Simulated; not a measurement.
**Straining AgI**

All numbers below come from DFT PBE, scalar-relativistic, plane waves, PAW. (420 eV cutoff, 6×6×4 k-mesh, Gaussian smearing of 0.02 eV, no spin polarisation)

Reference structure (relaxed):

```
Ag I
1.0
     4.68489    0.00000    0.00000
     0.00000    4.68489    0.00000
     0.00000    0.00000    6.63386
Ag I
2 2
Direct
  0.50000 0.00000 0.25000
  0.00000 0.50000 0.75000
  0.00000 0.00000 0.00000
  0.50000 0.50000 0.50000
```

Deformation: biaxial strain in the a-b plane, with the length and tilt of c and the atoms relaxed, all within the symmetry that the strain leaves. Energies are extrapolated to zero smearing. Stress is positive in compression, on the Cartesian axes of the cell above. Gaps are Kohn–Sham gaps over the whole zone.

Spin-orbit coupling is left out, which matters for the bands and energies of heavy elements.

```csv
strain (%),ΔE (meV/atom),a (Å),b (Å),c (Å),σxx (GPa),σyy (GPa),σzz (GPa),gap (eV)
-6.0,15.8,4.404,4.404,7.231,1.19,1.19,0.02,1.23
-4.0,6.8,4.497,4.497,7.035,0.76,0.76,0.01,1.27
-2.0,1.7,4.591,4.591,6.836,0.37,0.37,0.00,1.31
+0.0,0.0,4.685,4.685,6.634,0.00,0.00,-0.01,1.34
+2.0,1.4,4.779,4.779,6.421,-0.32,-0.32,0.01,1.30
+4.0,5.8,4.872,4.872,6.201,-0.61,-0.61,0.03,1.26
+6.0,12.7,4.966,4.966,5.991,-0.95,-0.95,-0.01,1.24
```

Timing: 14 of the runs behind this (inputs of 4 atoms) took 8.8 to 53 s of wall time each (median 30 s), on one thread (processor not recorded). Among them: PBE single point, 8.8 s; PBE cell relaxation (6 runs), 36 to 53 s each. The times give a sense of scale, and aren't a controlled comparison. The program was a development build.
